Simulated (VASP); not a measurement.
# NbH2 (Fm-3m) in VASP: notebook

The runs below take NbH2 through single point, with PBE.

Everything below comes from runs of VASP 6.6.1. Logs are shortened: lines on timing, memory, paths and dates and some standing lists are left out, and cuts for length are marked.

## Step 1: The structure

Symmetry: Fm-3m, No. 225, cubic system. Conventional cell: a = 4.563 Å, b = 4.563 Å, c = 4.563 Å, α = 90.00°, β = 90.00°, γ = 90.00°. Nb (site symmetry m-3m) is surrounded by 8 H at 1.98 Å. Around H (site symmetry -43m) lie 4 Nb at 1.98 Å.

## Step 2: Single point, PBE

INCAR

```
SYSTEM = NbH2
PREC     = Accurate       ! precision mode
ENCUT    = 450            ! plane-wave cutoff, eV
EDIFF    = 1E-6           ! SCF threshold, eV
ISMEAR   = 1              ! smearing method
SIGMA    = 0.15           ! smearing width, eV
LREAL    = .FALSE.        ! projectors in reciprocal space
LASPH    = .FALSE.        ! aspherical terms in the spheres
NELM     = 100            ! most SCF steps
ALGO     = Normal         ! electronic algorithm
ISIF     = 2              ! what is computed and relaxed
LWAVE    = .FALSE.        ! write WAVECAR
LCHARG   = .FALSE.        ! write CHGCAR
GGA      = PE             ! functional
ADDGRID  = .FALSE.
```

KPOINTS

```
Automatic mesh
0
G
  11 11 11
  0 0 0
```

POSCAR

```
NbH2
1.0
    0.0000000000      2.2815000000      2.2815000000
    2.2815000000      0.0000000000      2.2815000000
    2.2815000000      2.2815000000      0.0000000000
Nb H
1 2
Direct
    0.0000000000      0.0000000000      0.0000000000
    0.7500000000      0.7500000000      0.7500000000
    0.2500000000      0.2500000000      0.2500000000
```

Potentials or basis: VASP PAW PBE potentials, release 64 (Nb_sv, H).

On the command line:

```
cat potpaw_PBE.64/Nb_sv/POTCAR potpaw_PBE.64/H/POTCAR > POTCAR
mpirun -np 1 vasp_std > vasp.out
```

OUTCAR:

```text
SYSTEM = NbH2
   PREC = Accurate
   ENCUT = 450
   EDIFF = 1E-6
   ISMEAR = 1
   LREAL = .FALSE.
   LASPH = .FALSE.
   NELM = 100
   ISIF = 2
   GGA = PE

 Found     56 irreducible k-points:

 Following reciprocal coordinates:
            Coordinates               Weight
  0.000000  0.000000  0.000000      1.000000
  0.090909  0.000000  0.000000      8.000000
  0.181818  0.000000  0.000000      8.000000
  0.272727  0.000000  0.000000      8.000000
  0.363636  0.000000  0.000000      8.000000
  0.454545  0.000000  0.000000      8.000000
   k-points           NKPTS =     56   k-points in BZ     NKDIM =     56   number of bands    NBANDS=     11
   number of dos      NEDOS =    301   number of ions     NIONS =      3
   total plane-waves  NPLWV =  13824
   dimension x,y,z NGX =    24 NGY =   24 NGZ =   24
   dimension x,y,z NGXF=    48 NGYF=   48 NGZF=   48
   ions per type =               1   2
   NGX,Y,Z   is equivalent  to a cutoff of  12.37, 12.37, 12.37 a.u.
   NGXF,Y,Z  is equivalent  to a cutoff of  24.73, 24.73, 24.73 a.u.
 SYSTEM =  NbH2
   PREC   = accura    normal or accurate (medium, high low for compatibility)
   ISTART =      0    job   : 0-new  1-cont  2-samecut
   ICHARG =      2    charge: 1-file 2-atom 10-const
   ISPIN  =      1    spin polarized calculation?
   LNONCOLLINEAR =      F non collinear calculations
   LSORBIT =      F    spin-orbit coupling
   LASPH  =      F    aspherical Exc in radial PAW
   ENCUT  =  450.0 eV  33.07 Ry    5.75 a.u.   5.58  5.58  5.58*2*pi/ulx,y,z
   NELM   =    100;   NELMIN=  2; NELMDL= -5     # of ELM steps
   EDIFF  = 0.1E-05   stopping-criterion for ELM
   LREAL  =      F    real-space projection
[... 7 lines left out ...]
   TEBEG  =    0.0;   TEEND  =   0.0 temperature during run
   PSTRESS=    0.0 pullay stress
   NELECT =      15.0000    total number of electrons
   NUPDOWN=      -1.0000    fix difference up-down
   EMIN   =  10.00;   EMAX   =-10.00  energy-range for DOS
   EFERMI =   0.00;   METHOD = LEGACY
   ISMEAR =     1;   SIGMA  =   0.15  broadening in eV -4-tet -1-fermi 0-gaus
   EFERMI_NEDOS =   21; number of points for ismear=-14 and -15
   IALGO  =     38    algorithm
   IMIX   =      4    mixing-type and parameters
     AMIX     =   0.40;   BMIX     =  1.00
     AMIX_MAG =   1.60;   BMIX_MAG =  1.00
  volume/ion in A,a.u.               =       7.92        53.43
  Fermi-wavevector in a.u.,A,eV,Ry     =   1.404564  2.654241 26.841563  1.972799
  Thomas-Fermi vector in A             =   2.527113
   LORBIT       =      0    0 simple, 1 ext, 2 COOP (PROOUT), +10 PAW based schemes
   GGA     = PE    functional components
   LHFCALC =     F    Hartree Fock is set to
   AEXX    =    0.0000 exact exchange contribution
   IVDW    =     0    specifies the selected vdW correction
   LEPSILON=     F    determine dielectric tensor
   LRPA    =     F    only Hartree local field effects (RPA)
 non-spin polarized calculation
 Methfessel and Paxton  Order N= 1 SIGMA  =   0.15
  energy-cutoff  :      450.00
  volume of cell :       23.75
 maximum number of plane-waves:       532
   NGX = 11   NGY = 11   NGZ = 11

 number of electron      15.0000000 magnetization

 Free energy of the ion-electron system (eV)
  ---------------------------------------------------
  ext. energy  EPLUGINS =         0.00000000
  ---------------------------------------------------
  free energy    TOTEN  =       -17.72300396 eV

  energy without entropy =      -17.72181443  energy(sigma->0) =      -17.72260745

 E-fermi :  10.0196     XC(G=0): -12.0208

 val. band max:        9.9466025231   @ k =  -0.3636   0.2727   0.0909
 cond. band min:      10.0232350294   @ k =  -0.2727   0.2727   0.0909
 fundamental gap:      0.0766325064
 Fermi energy:        10.0195883266

 k-point     1 :       0.0000    0.0000    0.0000
  band No.  band energies     occupation
      1     -45.4699      2.00000
      2     -21.2404      2.00000
      3     -21.2404      2.00000
      4     -21.2404      2.00000
      5      -0.7341      2.00000
      6       8.6270      2.00000
      7       8.6270      2.00000
      8       8.6270      2.00000
      9       8.7361      2.00000
     10      11.2234     -0.00000
     11      11.2234     -0.00000

 k-point     2 :       0.0909    0.0000    0.0000
  band No.  band energies     occupation
      1     -45.4633      2.00000
      2     -21.2970      2.00000
      3     -21.2472      2.00000
      4     -21.2472      2.00000
      5      -0.5106      2.00000
      6       6.9486      2.00000
      7       8.7391      2.00000
      8       8.7391      2.00000
      9      10.6874     -0.00000
     10      11.1329     -0.00000
     11      11.1329     -0.00000

 k-point     3 :       0.1818    0.0000    0.0000
  band No.  band energies     occupation
      1     -45.4454      2.00000
      2     -21.4463      2.00000
      3     -21.2656      2.00000
      4     -21.2656      2.00000
      5       0.0954      2.00000
      6       5.6027      2.00000
      7       8.9733      2.00000
      8       8.9733      2.00000
      9      11.0277     -0.00000
     10      11.0277     -0.00000
     11      12.7718     -0.00000

 k-point     4 :       0.2727    0.0000    0.0000
  band No.  band energies     occupation
      1     -45.4218      2.00000
      2     -21.6367      2.00000
      3     -21.2895      2.00000
      4     -21.2895      2.00000
      5       0.8649      2.00000
      6       4.7739      2.00000
      7       9.0502      2.00000
      8       9.0502      2.00000
      9      11.2845     -0.00000
     10      11.2845     -0.00000
     11      14.4260      0.00000

 k-point     5 :       0.3636    0.0000    0.0000
  band No.  band energies     occupation
      1     -45.4001      2.00000
      2     -21.8066      2.00000
      3     -21.3113      2.00000
      4     -21.3113      2.00000
      5       1.4064      2.00000
      6       4.6282      2.00000
      7       8.9166      2.00000
      8       8.9166      2.00000
      9      11.9313     -0.00000
     10      11.9313     -0.00000
     11      14.9867      0.00000

 k-point     6 :       0.4545    0.0000    0.0000
  band No.  band energies     occupation
      1     -45.3872      2.00000
      2     -21.9056      2.00000
      3     -21.3242      2.00000
      4     -21.3242      2.00000
      5       1.5589      2.00000
      6       4.9098      2.00000
      7       8.7908      2.00000
      8       8.7908      2.00000
      9      12.5008     -0.00000
     10      12.5008     -0.00000
     11      15.0332      0.00000

 [... further k-points ...]

------------------------ aborting loop because EDIFF is reached ----------------------------------------

  FORCE on cell =-STRESS in cart. coord.  units (eV):
  Direction    XX          YY          ZZ          XY          YZ          ZX
  --------------------------------------------------------------------------------------
  -------------------------------------------------------------------------------------
  Total       -0.1751740     -0.1751740     -0.1751740      0.0000000      0.0000000     -0.0000000
  in kB      -11.8164957    -11.8164957    -11.8164957      0.0000000      0.0000000     -0.0000000
  external PRESSURE =     -11.8164957 kB  Pullay stress =       0.0000000 kB

 VOLUME and BASIS-vectors are now :
 -----------------------------------------------------------------------------
  energy-cutoff  :      450.00
  volume of cell :       23.75
      direct lattice vectors                 reciprocal lattice vectors
     0.000000000  2.281500000  2.281500000    -0.219154065  0.219154065  0.219154065
     2.281500000  0.000000000  2.281500000     0.219154065 -0.219154065  0.219154065
     2.281500000  2.281500000  0.000000000     0.219154065  0.219154065 -0.219154065

 POSITION                                       TOTAL-FORCE (eV/Angst)
 -----------------------------------------------------------------------------------
      0.00000      0.00000      0.00000        -0.000000      0.000000      0.000000
      3.42225      3.42225      3.42225        -0.000000     -0.000000      0.000000
      1.14075      1.14075      1.14075         0.000000      0.000000     -0.000000
 -----------------------------------------------------------------------------------
    total drift:                               -0.000000      0.000000      0.000000

  FREE ENERGIE OF THE ION-ELECTRON SYSTEM (eV)
  ---------------------------------------------------
  free  energy   TOTEN  =       -17.7230039572 eV

  energy  without entropy=      -17.7218144270  energy(sigma->0) =      -17.72260745
```

It took 11 s on 1 thread of Intel Xeon Platinum 8259CL at 2.50GHz (Skylake/Cascade Lake), shared host; peak memory 0.14 GiB.

The run converged, but some of its settings lie outside the range that counts as converged, so its numbers aren't taken as properties of the crystal.

What came out:

```yaml
Free_energy: -17.7230 eV
Pressure: -1.2 GPa
Band_gap_on_the_k_mesh: none (metal or under the smearing width)
```

## Step 3: Single point, PBE

INCAR is that of step 2.

KPOINTS is that of step 2.

POSCAR

```
NbH2
1.0
    0.0000000000      2.2815000000      2.2815000000
    2.2815000000      0.0000000000      2.2815000000
    2.2815000000      2.2815000000      0.0000000000
Nb H
1 2
Direct
    0.0024570000     -0.0038000000      0.0209360000
    0.7672060000      0.7617910000      0.7088750000
    0.2412590000      0.2701910000      0.2390720000
```

Potentials or basis: VASP PAW PBE potentials, release 64 (Nb_sv, H).

On the command line:

```
cat potpaw_PBE.64/Nb_sv/POTCAR potpaw_PBE.64/H/POTCAR > POTCAR
mpirun -np 1 vasp_std > vasp.out
```

Wall time 97 s (1 thread of Intel Xeon Platinum 8259CL at 2.50GHz (Skylake/Cascade Lake), shared host); peak memory 0.27 GiB.

These settings aren't checked as converged: the numbers below hold their error.

Results:

```yaml
Free_energy: -17.6237 eV
Pressure: 0.3 GPa
Largest_force: 1.368 eV/Å
Band_gap_on_the_k_mesh: none (metal or under the smearing width)
```

## Step 4: Single point, PBE

INCAR

```
SYSTEM = NbH2
PREC     = Normal         ! precision mode
ENCUT    = 450            ! plane-wave cutoff, eV
EDIFF    = 1E-4           ! SCF threshold, eV
ISMEAR   = 1              ! smearing method
SIGMA    = 0.15           ! smearing width, eV
LREAL    = Auto         
LASPH    = .TRUE.         ! aspherical terms in the spheres
NELM     = 100            ! most SCF steps
ALGO     = Normal         ! electronic algorithm
ISIF     = 2              ! what is computed and relaxed
LWAVE    = .FALSE.        ! write WAVECAR
LCHARG   = .FALSE.        ! write CHGCAR
GGA      = PE             ! functional
ADDGRID  = .FALSE.
```

KPOINTS is that of step 3.

POSCAR

```
NbH2
1.0
    0.0000000000      2.2815000000      2.2815000000
    2.2815000000      0.0000000000      2.2815000000
    2.2815000000      2.2815000000      0.0000000000
Nb H
1 2
Direct
    0.0000000000      0.0000000000      0.0000000000
    0.7500000000      0.7500000000      0.7500000000
    0.2500000000      0.2500000000      0.2500000000
```

Potentials or basis: VASP PAW PBE potentials, release 64 (Nb_sv, H).

On the command line:

```
cat potpaw_PBE.64/Nb_sv/POTCAR potpaw_PBE.64/H/POTCAR > POTCAR
mpirun -np 1 vasp_std > vasp.out
```

OUTCAR:

```text
SYSTEM = NbH2
   PREC = Normal
   ENCUT = 450
   EDIFF = 1E-4
   ISMEAR = 1
   LREAL = Auto
   LASPH = .TRUE.
   NELM = 100
   ISIF = 2
   GGA = PE

 Found     56 irreducible k-points:

 Following reciprocal coordinates:
            Coordinates               Weight
  0.000000  0.000000  0.000000      1.000000
  0.090909  0.000000  0.000000      8.000000
  0.181818  0.000000  0.000000      8.000000
  0.272727  0.000000  0.000000      8.000000
  0.363636  0.000000  0.000000      8.000000
  0.454545  0.000000  0.000000      8.000000
   k-points           NKPTS =     56   k-points in BZ     NKDIM =     56   number of bands    NBANDS=     11
   number of dos      NEDOS =    301   number of ions     NIONS =      3
   total plane-waves  NPLWV =   5832
   dimension x,y,z NGX =    18 NGY =   18 NGZ =   18
   dimension x,y,z NGXF=    36 NGYF=   36 NGZF=   36
   ions per type =               1   2
   NGX,Y,Z   is equivalent  to a cutoff of   9.27,  9.27,  9.27 a.u.
   NGXF,Y,Z  is equivalent  to a cutoff of  18.55, 18.55, 18.55 a.u.
 SYSTEM =  NbH2
   PREC   = normal    normal or accurate (medium, high low for compatibility)
   ISTART =      0    job   : 0-new  1-cont  2-samecut
   ICHARG =      2    charge: 1-file 2-atom 10-const
   ISPIN  =      1    spin polarized calculation?
   LNONCOLLINEAR =      F non collinear calculations
   LSORBIT =      F    spin-orbit coupling
   LASPH  =      T    aspherical Exc in radial PAW
   ENCUT  =  450.0 eV  33.07 Ry    5.75 a.u.   5.58  5.58  5.58*2*pi/ulx,y,z
   NELM   =    100;   NELMIN=  2; NELMDL= -5     # of ELM steps
   EDIFF  = 0.1E-03   stopping-criterion for ELM
   LREAL  =      T    real-space projection
   EDIFFG = 0.1E-02   stopping-criterion for IOM
   NSW    =      0    number of steps for IOM
   IBRION =     -1    ionic relax: 0-MD 1-quasi-New 2-CG
   NFREE  =      0    steps in history (QN), initial steepest desc. (CG)
   ISIF   =      2    stress and relaxation
   ISYM   =      2    0-nonsym 1-usesym 2-fastsym
   POTIM  = 0.5000    time-step for ionic-motion
   TEBEG  =    0.0;   TEEND  =   0.0 temperature during run
   PSTRESS=    0.0 pullay stress
   NELECT =      15.0000    total number of electrons
   NUPDOWN=      -1.0000    fix difference up-down
   EMIN   =  10.00;   EMAX   =-10.00  energy-range for DOS
   EFERMI =   0.00;   METHOD = LEGACY
   ISMEAR =     1;   SIGMA  =   0.15  broadening in eV -4-tet -1-fermi 0-gaus
   EFERMI_NEDOS =   21; number of points for ismear=-14 and -15
   IALGO  =     38    algorithm
[... 19 lines left out ...]

 number of electron      14.9999999 magnetization

 Free energy of the ion-electron system (eV)
  ---------------------------------------------------
  ext. energy  EPLUGINS =         0.00000000
  ---------------------------------------------------
  free energy    TOTEN  =       -17.72288515 eV

  energy without entropy =      -17.72169889  energy(sigma->0) =      -17.72248973

 E-fermi :  10.0196     XC(G=0): -12.0209

 val. band max:        9.9465857020   @ k =  -0.3636   0.2727   0.0909
 cond. band min:      10.0231667228   @ k =  -0.2727   0.2727   0.0909
 fundamental gap:      0.0765810208
 Fermi energy:        10.0196085022

 k-point     1 :       0.0000    0.0000    0.0000
  band No.  band energies     occupation
      1     -45.4688      2.00000
      2     -21.2393      2.00000
      3     -21.2393      2.00000
      4     -21.2393      2.00000
      5      -0.7343      2.00000
      6       8.6277      2.00000
      7       8.6277      2.00000
      8       8.6277      2.00000
      9       8.7358      2.00000
     10      11.2230     -0.00000
     11      11.2230     -0.00000
[... 57 lines left out ...]
 k-point     6 :       0.4545    0.0000    0.0000
  band No.  band energies     occupation
      1     -45.3860      2.00000
      2     -21.9046      2.00000
      3     -21.3231      2.00000
      4     -21.3231      2.00000
      5       1.5589      2.00000
      6       4.9099      2.00000
      7       8.7910      2.00000
      8       8.7910      2.00000
      9      12.5013     -0.00000
     10      12.5013     -0.00000
     11      15.0333      0.00000

 [... further k-points ...]

------------------------ aborting loop because EDIFF is reached ----------------------------------------

  FORCE on cell =-STRESS in cart. coord.  units (eV):
  Direction    XX          YY          ZZ          XY          YZ          ZX
  --------------------------------------------------------------------------------------
  -------------------------------------------------------------------------------------
  Total       -0.1851941     -0.1851941     -0.1851941      0.0000000     -0.0000000      0.0000000
  in kB      -12.4924112    -12.4924112    -12.4924112      0.0000000     -0.0000000      0.0000000
  external PRESSURE =     -12.4924112 kB  Pullay stress =       0.0000000 kB

 VOLUME and BASIS-vectors are now :
 -----------------------------------------------------------------------------
  energy-cutoff  :      450.00
  volume of cell :       23.75
      direct lattice vectors                 reciprocal lattice vectors
     0.000000000  2.281500000  2.281500000    -0.219154065  0.219154065  0.219154065
     2.281500000  0.000000000  2.281500000     0.219154065 -0.219154065  0.219154065
     2.281500000  2.281500000  0.000000000     0.219154065  0.219154065 -0.219154065

 POSITION                                       TOTAL-FORCE (eV/Angst)
 -----------------------------------------------------------------------------------
      0.00000      0.00000      0.00000         0.000000      0.000000      0.000000
      3.42225      3.42225      3.42225        -0.000000     -0.000000     -0.000000
      1.14075      1.14075      1.14075         0.000000      0.000000      0.000000
 -----------------------------------------------------------------------------------
    total drift:                                0.000000      0.000000      0.000000

  FREE ENERGIE OF THE ION-ELECTRON SYSTEM (eV)
  ---------------------------------------------------
  free  energy   TOTEN  =       -17.7228851478 eV

  energy  without entropy=      -17.7216988950  energy(sigma->0) =      -17.72248973
```

stdout:

```text
POSCAR found type information on POSCAR NbH
 POSCAR found :  2 types and       3 ions
 scaLAPACK will be used
 -----------------------------------------------------------------------------
|                                                                             |
|                                                                             |
|     You have a (more or less) 'small supercell' and for smaller cells       |
|     it is recommended to use the reciprocal-space projection scheme!        |
|     The real-space optimization is not efficient for small cells and it     |
|     is also less accurate ...                                               |
|     Therefore, set LREAL=.FALSE. in the INCAR file.                         |
|                                                                             |
 -----------------------------------------------------------------------------

 LDA part: xc-table for (Slater+PW92), standard interpolation
 POSCAR, INCAR and KPOINTS ok, starting setup
 FFT: planning ... GRIDC
 FFT: planning ... GRID_SOFT
 FFT: planning ... GRID
 WAVECAR not read
 entering main loop
```

Run time: 14 s. Hardware: 1 thread of Intel Xeon Platinum 8259CL at 2.50GHz (Skylake/Cascade Lake), shared host; peak memory 0.12 GiB.

These settings aren't checked as converged: the numbers below hold their error.

What came out:

```
Free energy            : -17.7229 eV
Pressure               : -1.2 GPa
Band gap on the k mesh : none (metal or under the smearing width)
```

## Step 5: For comparison

An earlier run on the cell as given: functional PBE; potentials or basis VASP PAW PBE potentials, release 64 (Nb_sv, H); cutoff 520 eV; k mesh 10 × 10 × 10; occupations fermi-dirac, width 0.05 eV; no spin polarisation.

* Pressure: -0.9 GPa
* Band gap on the k mesh: none (metal or under the smearing width)
